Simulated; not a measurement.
# Telling polymorphs of H4BrN apart by 79Br

Level of theory: DFT, PBE, plane waves and PAW, scalar-relativistic, 420 eV cutoff. Q(79Br) = 308.7 mb, I = 3/2. The cells come from the COD, with the atoms relaxed (PBE, cell held). Spin–orbit coupling is left out.

Problem. Rank the structures by their largest 79Br |C_Q|, smallest first.
A. P-43m, 6 atoms in the cell run; Br site: 4 H at 2.42 Å; also 8 N at 3.46 Å
B. P4/nmm, 12 atoms in the cell run; Br site: 4 H at 2.36 Å; also 8 N at 3.40–3.76 Å

Solution. A (0 MHz), B (28.6 MHz).

Of two timed runs behind this (inputs of 6 to 12 atoms), the shorter needed 7.9 s of wall time and the longer 22 s, on one thread of Arm Neoverse V1. The hosts were shared, and the program was a development build.
